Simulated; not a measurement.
Theory: DFT r2SCAN, scalar-relativistic, plane waves, PAW. Settings: cutoff 500 eV, Γ-centred meshes no coarser than 0.19 Å⁻¹ for metals and 0.3 Å⁻¹ for insulators (2π included), Gaussian smearing.

These are static lattice energies at zero pressure. The comparison covers the computed candidates alone. For metals, differences of a few meV/atom aren't resolved. Spin–orbit coupling is left out. No run is spin-polarised.

15 distinct structures were compared, and 3 of them are shown here.

Task: Which of these relaxed structures of Pt is the lowest in energy?
A.

Space group R-3m:H (No. 166). a = 2.750 Å, b = 2.750 Å, c = 21.116 Å, α = 90.00°, β = 90.00°, γ = 120.00°
```
atom  site  symmetry       x       y       z
  Pt    3a       -3m  0.0000  0.0000  0.0000
  Pt    6c        3m  0.0000  0.0000  0.2227
```

B.

Space group P6_3/mmc (No. 194). a = 4.324 Å, b = 4.324 Å, c = 5.009 Å, α = 90.00°, β = 90.00°, γ = 120.00°
```csv
atom,site,symmetry,x,y,z
Pt,2b,-6m2,0.0000,0.0000,0.2500
Pt,2d,-6m2,0.3333,0.6667,0.7500
```

C.

Space group Im-3m (No. 229). a = 3.140 Å, b = 3.140 Å, c = 3.140 Å, α = 90.00°, β = 90.00°, γ = 90.00°
| atom | site | symmetry | x | y | z |
| --- | --- | --- | --- | --- | --- |
| Pt | 2a | m-3m | 0.0000 | 0.0000 | 0.0000 |

Result: A. The R-3m (No. 166) one; the nearest of the others lies 50 meV/atom higher.

Timing: 27 of the runs behind this (r2SCAN cell relaxation) took 1.9 s to 6.7 min of wall time each (median 62 s), on 1 to 8 threads of various Arm Neoverse and Intel Xeon processors (where recorded). Some hosts were shared, and the program was a development build.
